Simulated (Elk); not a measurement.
# Au (Fm-3m) in Elk: notebook

One crystal, Au, is run at these levels: LDA; tasks: equation of state.

Program: Elk 11.2.3 (patched build). These are calculated values, not measurements. Logs are shortened: lines on timing, memory, paths and dates and some standing lists are left out, and cuts for length are marked.

**The experiment to reproduce.**

From “Exploring toroidal anvil profiles for larger sample volumes above 4 Mbar”, 2024, pmc:11102561, for a bulk crystal of Au: bulk modulus 167 GPa.

The runs below are set against these values where they give the same quantity.

## 1. The structure

It takes space group Fm-3m (No. 225, cubic). Conventional cell: a = 4.070 Å, b = 4.070 Å, c = 4.070 Å, α = 90.00°, β = 90.00°, γ = 90.00°. Around Au (site symmetry m-3m) lie 12 Au at 2.88 Å.

## 2. Equation of state, LDA, 15.84 Å³/atom (volume scaled by 0.94)

The input, elk.in:

```
tasks
  0

xctype
  3

rgkmax
  10.0

gmaxvr
  20.0

lmaxapw
  10

lmaxo
  8

nrmtscf
  1.5

nxlo
  2

lorbcnd
  .true.

nempty
  8

epspot
  1e-06

epsengy
  1e-05

maxscl
  120

stype
  3

swidth
  0.001837466

tforce
  .true.

sppath
  './'

avec
  0.00000000000 3.76708915299 3.76708915299
  3.76708915299 0.00000000000 3.76708915299
  3.76708915299 3.76708915299 0.00000000000

atoms
  1
  'Au.in'
  1
  0.0000000000 0.0000000000 0.0000000000   0.000 0.000 0.000

ngridk
  11 11 11
```

The input, Au.in:

```
 'Au'                                       : spsymb
 'gold'                                     : spname
  -79.0000                                  : spzn
   359048.0562                              : spmass
  0.225018E-06    2.5500    44.0868    700    : rminsp, rmt, rmaxsp, nrmt
  22                                        : nstsp
   1   0   1   2.00000  T                   : nsp, lsp, ksp, occsp, spcore
   2   0   1   2.00000  T
   2   1   1   2.00000  T
   2   1   2   4.00000  T
   3   0   1   2.00000  T
   3   1   1   2.00000  T
   3   1   2   4.00000  T
   3   2   2   4.00000  T
   3   2   3   6.00000  T
   4   0   1   2.00000  T
   4   1   1   2.00000  T
   4   1   2   4.00000  T
   4   2   2   4.00000  T
   4   2   3   6.00000  T
   4   3   3   6.00000  F
   4   3   4   8.00000  F
   5   0   1   2.00000  T
   5   1   1   2.00000  F
   5   1   2   4.00000  F
   5   2   2   4.00000  F
   5   2   3   6.00000  F
   6   0   1   1.00000  F
   1                                        : apword
    0.1500   0  F                           : apwe0, apwdm, apwve
   0                                        : nlx
   7                                        : nlorb
   0   2                                    : lorbl, lorbord
    0.1500   0  F                           : lorbe0, lorbdm, lorbve
    0.1500   1  F
   1   2                                    : lorbl, lorbord
    0.1500   0  F                           : lorbe0, lorbdm, lorbve
    0.1500   1  F
   2   2                                    : lorbl, lorbord
    0.1500   0  F                           : lorbe0, lorbdm, lorbve
    0.1500   1  F
   3   2                                    : lorbl, lorbord
    0.1500   0  F                           : lorbe0, lorbdm, lorbve
    0.1500   1  F
   3   2                                    : lorbl, lorbord
    0.1500   0  F                           : lorbe0, lorbdm, lorbve
   -2.9275   0  T
   1   2                                    : lorbl, lorbord
    0.1500   0  F                           : lorbe0, lorbdm, lorbve
   -2.0422   0  T
   2   2                                    : lorbl, lorbord
    0.1500   0  F                           : lorbe0, lorbdm, lorbve
   -0.2406   0  T
```

Potentials or basis: APW+lo converged.

Launch:

```console
$ OMP_NUM_THREADS=2 elk
```

INFO.OUT:

```text
┌─────────────────────────┐
│ Elk code version 11.2.3 │
└─────────────────────────┘

All units are atomic (Hartree, Bohr, etc.)

┌─────────────────────────────────────────────────┐
│ Ground-state run starting from atomic densities │
└─────────────────────────────────────────────────┘

Lattice vectors :
   0.000000000       3.767089153       3.767089153
   3.767089153       0.000000000       3.767089153
   3.767089153       3.767089153       0.000000000

Reciprocal lattice vectors :
 -0.8339576065      0.8339576065      0.8339576065
  0.8339576065     -0.8339576065      0.8339576065
  0.8339576065      0.8339576065     -0.8339576065

Unit cell volume      :    106.9172281
Brillouin zone volume :    2.320020990

Muffin-tin inner radius fraction :   0.1000000000E-01

Nuclei treated as point charges

Species : 1 (Au)
 parameters loaded from : Au.in
 name : gold
 nuclear charge    :   -79.00000000
 electronic charge :    79.00000000
 atomic mass :    359048.0562
 muffin-tin radius :    2.550000000
 number of radial points in muffin-tin :   1049
 inner part over the whole radius :   0.9981997354E-02
 number on inner part of muffin-tin    :    759
 approximate nuclear radius :   0.1033733540E-03
 number of mesh points to nuclear radius :    412
 atomic positions (lattice), magnetic fields (Cartesian) :
  1 :   0.00000000  0.00000000  0.00000000    0.00000000  0.00000000  0.00000000

Total number of atoms per unit cell :    1
Total muffin-tin volume :    69.45590118
 ratio of muffin-tin to unit cell volume :   0.6496230999

Spin treatment :
 spin-unpolarised

Number of Bravais lattice symmetries :   48
Number of crystal symmetries         :   48
Crystal has inversion symmetry
Real symmetric eigensolver will be used

k-point grid :     11    11    11
k-point offset :    0.000000000       0.000000000       0.000000000
k-point set is reduced with full crystal symmetry group
Total number of k-points :       56

Muffin-tin radius times maximum |G+k| :    10.00000000
 using average radius
Maximum |G+k| for APW functions       :    3.921568627
Maximum (1/2)|G+k|²                   :    7.689350250
Maximum |G| for potential and density :    20.00000000
Constant for pseudocharge density :   13
 order of it for each species :   20
 order of it for pair densities of each species (exact exchange by exxq0 0: 22) :   19
Radial integration step length :    1

G-vector grid sizes :     35    35    35
Number of G-vectors :    14331

Maximum angular momentum used for
 APW functions            :   10
 outer part of muffin-tin :    8
 inner part of muffin-tin :    2

Total nuclear charge    :   -79.00000000
Total core charge       :    48.00000000
Total valence charge    :    31.00000000
Total excess charge     :    0.000000000
Total electronic charge :    79.00000000

Effective Wigner radius, rₛ :   0.6861893871

Number of empty states         :      8
Total number of valence states :     24
Total number of core states    :     48

Conduction state local-orbitals added automatically
Third-order local-orbitals added for an l without core states : F
Total number of local-orbitals :    132

Exchange-correlation functional :      3     0     0
 Perdew-Wang/Ceperley-Alder, Phys. Rev. B 45, 13244 (1992)
 gradient requirement :    0
 local density approximation (LDA)

Smearing type :    3
[... 16 lines left out ...]

Energies :
 Fermi                       :     0.19807331655343
 sum of occupied eigenvalues :     -11714.069695837
 electron kinetic            :      21862.604435556
 core electron kinetic       :      20982.648092823
 Coulomb                     :     -40545.749297813
 Coulomb potential           :     -33102.887084217
 nuclear-nuclear             :     -1898.9545403931
 electron-nuclear            :     -44234.864824214
 Madelung                    :     -23994.305755704
 xc potential                :     -473.78704717565
 exchange                    :     -346.36913345497
 correlation                 :     -8.2759767033417
 electron entropic           :    -0.10989609450761E-03
 total energy                :     -19037.790082312

Density of states at Fermi energy :    10.78182998
 (states/Hartree/unit cell)

Estimated indirect band gap :   0.5484049336E-02
 from k-point 32 to k-point 12
Estimated direct band gap   :   0.5093660669E-01
 at k-point 27

Charges :
 core                        :    48.00000000
 valence                     :    31.00000000
 interstitial                :    1.387328941
 muffin-tins (core leakage)
  species : 1 (Au)
   atom 1                    :    77.61267106     (  0.4139738090E-03)
 total in muffin-tins        :    77.61267106
 total calculated charge     :    79.00004838
 total charge                :    79.00000000
 error                       :   0.4838154810E-04

┌─────────────────┐
│ Loop number : 2 │
└─────────────────┘

Energies :
 Fermi                       :     0.19990305710031
 sum of occupied eigenvalues :     -11714.040029616
 electron kinetic            :      21862.684838266
 core electron kinetic       :      20982.628886773
 Coulomb                     :     -40545.921461294
 Coulomb potential           :     -33102.775358660
 nuclear-nuclear             :     -1898.9545403931
 electron-nuclear            :     -44235.328938471
 Madelung                    :     -23994.533781964
 xc potential                :     -473.94950922205
 exchange                    :     -346.37682813386
 correlation                 :     -8.2761524945706
 electron entropic           :    -0.11005750441590E-03
 total energy                :     -19037.889713714

Density of states at Fermi energy :    10.80977560
 (states/Hartree/unit cell)

Estimated indirect band gap :   0.5515932582E-02
 from k-point 32 to k-point 12
Estimated direct band gap   :   0.5120170075E-01
 at k-point 27

Charges :
 core                        :    48.00000000
 valence                     :    31.00000000
 interstitial                :    1.384943519
 muffin-tins (core leakage)
  species : 1 (Au)
   atom 1                    :    77.61505648     (  0.4132325093E-03)
 total in muffin-tins        :    77.61505648
 total calculated charge     :    79.00004882
 total charge                :    79.00000000
 error                       :   0.4881687978E-04

RMS change in Kohn-Sham potential (target) :   0.7640787830E-01 (  0.1000000000E-05)
Absolute change in total energy (target)   :   0.9963140245E-01 (  0.1000000000E-04)

[... 14 loops left out; their totals and residuals stand in TOTENERGY.OUT and RMSDVS.OUT ...]

┌──────────────────┐
│ Loop number : 17 │
└──────────────────┘

Energies :
 Fermi                       :     0.43467209479328
 sum of occupied eigenvalues :     -11699.731403925
 electron kinetic            :      21869.541411019
 core electron kinetic       :      20984.024738200
 Coulomb                     :     -40551.987272497
 Coulomb potential           :     -33098.038029039
 nuclear-nuclear             :     -1898.9545403931
 electron-nuclear            :     -44252.723239431
 Madelung                    :     -24002.968257978
 xc potential                :     -471.23478590477
 exchange                    :     -346.67097500424
 correlation                 :     -8.2834681154614
 electron entropic           :    -0.82771657428911E-04
 total energy                :     -19037.400387370

Density of states at Fermi energy :    7.344267575
 (states/Hartree/unit cell)

Estimated indirect band gap :   0.5315610705E-02
 from k-point 27 to k-point 12
Estimated direct band gap   :   0.6662915051E-01
 at k-point 35

Charges :
 core                        :    48.00000000
 valence                     :    31.00000000
 interstitial                :    1.278330497
 muffin-tins (core leakage)
  species : 1 (Au)
   atom 1                    :    77.72166950     (  0.3813170760E-03)
 total in muffin-tins        :    77.72166950
 total calculated charge     :    79.00006823
 total charge                :    79.00000000
 error                       :   0.6822592361E-04

RMS change in Kohn-Sham potential (target) :   0.7385695021E-08 (  0.1000000000E-05)
Absolute change in total energy (target)   :   0.5267938832E-05 (  0.1000000000E-04)

Convergence targets achieved

┌──────────────────┐
│ Loop number : 18 │
└──────────────────┘

Energies :
 Fermi                       :     0.43467208988146
 sum of occupied eigenvalues :     -11699.731404497
 electron kinetic            :      21869.541410259
 core electron kinetic       :      20984.024737582
 Coulomb                     :     -40551.987272267
 Coulomb potential           :     -33098.038028783
 nuclear-nuclear             :     -1898.9545403931
 electron-nuclear            :     -44252.723239212
 Madelung                    :     -24002.968257876
 xc potential                :     -471.23478597307
 exchange                    :     -346.67097500300
 correlation                 :     -8.2834681154542
 electron entropic           :    -0.82771650440837E-04
 total energy                :     -19037.400387898

Density of states at Fermi energy :    7.344266744
 (states/Hartree/unit cell)

Estimated indirect band gap :   0.5315611412E-02
 from k-point 27 to k-point 12
Estimated direct band gap   :   0.6662914997E-01
 at k-point 35

Charges :
 core                        :    48.00000000
 valence                     :    31.00000000
 interstitial                :    1.278330493
 muffin-tins (core leakage)
  species : 1 (Au)
   atom 1                    :    77.72166951     (  0.3813170747E-03)
 total in muffin-tins        :    77.72166951
 total calculated charge     :    79.00006823
 total charge                :    79.00000000
 error                       :   0.6822592972E-04

┌──────────────────────────────┐
│ Self-consistent loop stopped │
└──────────────────────────────┘

Warning : core states of species 1 leak from the muffin-tin :   0.3813170747E-03

Wrote STATE.OUT

Forces :
 species :    1 (Au)
  atom :    1
   Hellmann-Feynman          :     0.00000000    0.00000000   -0.00000000
   IBS                       :    -0.00000000   -0.00000000    0.00000000
   total force               :     0.00000000    0.00000000    0.00000000
   total magnitude           :     0.00000000
```

Run time: 18 s. Hardware: 2 threads of Arm Neoverse V2, shared host; peak memory 0.09 GiB.

What came out:

```
Free energy                          : -518034.0551 eV
Band gap on the k mesh               : none (metal or under the smearing width)
Density of states at the Fermi level : 0.27 states/eV per cell
```

Caveat: some core charge leaks from the spheres.

## 3. Equation of state, LDA, 16.18 Å³/atom (volume scaled by 0.96)

Edit elk.in of step 2 so:

```diff
@@ -52,5 +52,5 @@
 avec
-  0.00000000000 3.76708915299 3.76708915299
-  3.76708915299 0.00000000000 3.76708915299
-  3.76708915299 3.76708915299 0.00000000000
+  0.00000000000 3.79361882397 3.79361882397
+  3.79361882397 0.00000000000 3.79361882397
+  3.79361882397 3.79361882397 0.00000000000
```

Au.in is that of step 2.

Potentials or basis: APW+lo converged.

Launch:

```console
$ OMP_NUM_THREADS=2 elk
```

It took 18 s on 2 threads of Arm Neoverse V2, shared host; peak memory 0.09 GiB.

Results (log left out):

- Free energy: -518034.0707 eV
- Band gap on the k mesh: none (metal or under the smearing width)
- Density of states at the Fermi level: 0.21 states/eV per cell

Caveat: some core charge leaks from the spheres.

## 4. Equation of state, LDA, 16.52 Å³/atom (volume scaled by 0.98)

Edit elk.in of step 3 so:

```diff
@@ -52,5 +52,5 @@
 avec
-  0.00000000000 3.79361882397 3.79361882397
-  3.79361882397 0.00000000000 3.79361882397
-  3.79361882397 3.79361882397 0.00000000000
+  0.00000000000 3.81978253929 3.81978253929
+  3.81978253929 0.00000000000 3.81978253929
+  3.81978253929 3.81978253929 0.00000000000
```

Au.in is that of step 3.

Launch:

```console
$ OMP_NUM_THREADS=2 elk
```

It took 19 s on 2 threads of Arm Neoverse V2, shared host; peak memory 0.09 GiB.

The run converged. Its results:

```
Free energy                          : -518034.0766 eV
Band gap on the k mesh               : none (metal or under the smearing width)
Density of states at the Fermi level : 0.17 states/eV per cell
```

Caveat: some core charge leaks from the spheres.

## 5. Equation of state, LDA, 16.85 Å³/atom

Edit elk.in of step 4 so:

```diff
@@ -52,5 +52,5 @@
 avec
-  0.00000000000 3.81978253929 3.81978253929
-  3.81978253929 0.00000000000 3.81978253929
-  3.81978253929 3.81978253929 0.00000000000
+  0.00000000000 3.84559266361 3.84559266361
+  3.84559266361 0.00000000000 3.84559266361
+  3.84559266361 3.84559266361 0.00000000000
```

Au.in is that of step 4.

Launch:

```console
$ OMP_NUM_THREADS=2 elk
```

Wall time 19 s (2 threads of Arm Neoverse V2, shared host); peak memory 0.09 GiB.

Results (log left out):

```yaml
Free_energy: -518034.0740 eV
Band_gap_on_the_k_mesh: none (metal or under the smearing width)
Density_of_states_at_the_Fermi_level: 0.13 states/eV per cell
```

Caveat: some core charge leaks from the spheres.

## 6. Equation of state, LDA, 17.19 Å³/atom (volume scaled by 1.02)

Edit elk.in of step 5 so:

```diff
@@ -52,5 +52,5 @@
 avec
-  0.00000000000 3.84559266361 3.84559266361
-  3.84559266361 0.00000000000 3.84559266361
-  3.84559266361 3.84559266361 0.00000000000
+  0.00000000000 3.87106090700 3.87106090700
+  3.87106090700 0.00000000000 3.87106090700
+  3.87106090700 3.87106090700 0.00000000000
```

Au.in is that of step 5.

Potentials or basis: APW+lo converged.

Launch:

```console
$ OMP_NUM_THREADS=2 elk
```

Run time: 19 s. Hardware: 2 threads of Arm Neoverse V2, shared host; peak memory 0.09 GiB.

It converged, with:

```
Free energy                          : -518034.0640 eV
Band gap on the k mesh               : none (metal or under the smearing width)
Density of states at the Fermi level : 0.11 states/eV per cell
```

Caveat: some core charge leaks from the spheres.

## 7. Equation of state, LDA, 17.53 Å³/atom (volume scaled by 1.04)

Edit elk.in of step 6 so:

```diff
@@ -52,5 +52,5 @@
 avec
-  0.00000000000 3.87106090700 3.87106090700
-  3.87106090700 0.00000000000 3.87106090700
-  3.87106090700 3.87106090700 0.00000000000
+  0.00000000000 3.89619837045 3.89619837045
+  3.89619837045 0.00000000000 3.89619837045
+  3.89619837045 3.89619837045 0.00000000000
```

Au.in is that of step 6.

Launch:

```console
$ OMP_NUM_THREADS=2 elk
```

Run time: 19 s. Hardware: 2 threads of Arm Neoverse V2, shared host; peak memory 0.09 GiB.

It converged, with:

```
Free energy                          : -518034.0474 eV
Band gap on the k mesh               : none (metal or under the smearing width)
Density of states at the Fermi level : 0.08 states/eV per cell
```

Caveat: some core charge leaks from the spheres.

## 8. Equation of state, LDA, 17.87 Å³/atom (volume scaled by 1.06)

Edit elk.in of step 7 so:

```diff
@@ -52,5 +52,5 @@
 avec
-  0.00000000000 3.89619837045 3.89619837045
-  3.89619837045 0.00000000000 3.89619837045
-  3.89619837045 3.89619837045 0.00000000000
+  0.00000000000 3.92101558958 3.92101558958
+  3.92101558958 0.00000000000 3.92101558958
+  3.92101558958 3.92101558958 0.00000000000
```

Au.in is that of step 7.

Launch:

```console
$ OMP_NUM_THREADS=2 elk
```

It took 19 s on 2 threads of Arm Neoverse V2, shared host; peak memory 0.1 GiB.

The run converged. Its results:

| Property | Result |
| --- | --- |
| Free energy | -518034.0251 eV |
| Band gap on the k mesh | none (metal or under the smearing width) |
| Density of states at the Fermi level | 0.07 states/eV per cell |

Caveat: some core charge leaks from the spheres.

## 9. Equation of state, LDA

Potentials or basis: APW+lo converged.

No new run: the results of the series are fitted here.

Results:

| Quantity | Value |
| --- | --- |
| Equilibrium volume | 16.58 Å³/atom |
| Bulk modulus | 194 GPa |
| Pressure derivative of the bulk modulus | 5.4 |

Energy against volume, from the lowest point:
```tsv
volume (Å³/atom)	energy (meV/atom)
15.843	21.49
16.181	5.87
16.518	0.00
16.855	2.53
17.192	12.59
17.529	29.12
17.866	51.42
```

Spin-orbit coupling is left out, which matters for the levels of Au. LDA usually gives volumes a few per cent too small.

## 10. Comparison with measurements

Step 9. Measured bulk modulus of Au: 167 GPa (quoted in “Exploring toroidal anvil profiles for larger sample volumes above 4 Mbar”, 2024, pmc:11102561). This calculation gives 194 GPa (+16.0 %). The fit is for a static lattice scaled at fixed shape and fixed fractional positions.
